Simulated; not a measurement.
# CsAu: the effect of functional

The system is CsAu.

```xyz
2
Lattice="4.3140 0.0000 0.0000 0.0000 4.3140 0.0000 0.0000 0.0000 4.3140" Properties=species:S:1:pos:R:3 pbc="T T T"
Au    0.0000    0.0000    0.0000
Cs    2.1570    2.1570    2.1570
```

The cell isn't the ideal one: volume scaled by 1.04.

Alike in all runs:

- Program: an electronic-structure code
- Task: single point
- Potentials or basis: built-in PAW
- k mesh: 6 × 6 × 6
- Occupations: fermi-dirac, width 0.05 eV
- Spin: no spin polarisation

| functional | cutoff | gap on the mesh (eV) | pressure (GPa) |
| --- | --- | --- | --- |
| LDA | 420 eV (not typed: the program's choice for these potentials) | ? | ? |
| PBEsol | 420 eV (not typed: the program's choice for these potentials) | 0.95 | -1.2 |
| r2SCAN | 500 eV (not typed: the program's choice for these potentials) | 1.35 | -0.4 |

Problem. What does the run with functional LDA give?

Solution. gap on the mesh 0.94 eV; pressure -2.4 GPa.

Caveats: spin-orbit coupling is left out, which moves the levels of the heavy elements; the PAW data sets come from PBE, with cores solved anew for the run's functional, which leaves a small shift of forces and pressure.

A k mesh can miss the band edges.

Runs at the PBE level aren't shown here.

Wall times with 2 atoms in the input: LDA single point, 1 s; PBEsol single point, 1.4 s; r2SCAN single point, 3.4 s. They ran on 2 threads of Arm Neoverse V1. Launch command: `dft run input.yaml --threads 2 --pin off --max-ram 5632MiB --backend cpu --events-out ev --progress --plain --runs-dir out`. This isn't a like-for-like benchmark. The hosts were shared, so the times are rough. The program was a development build.
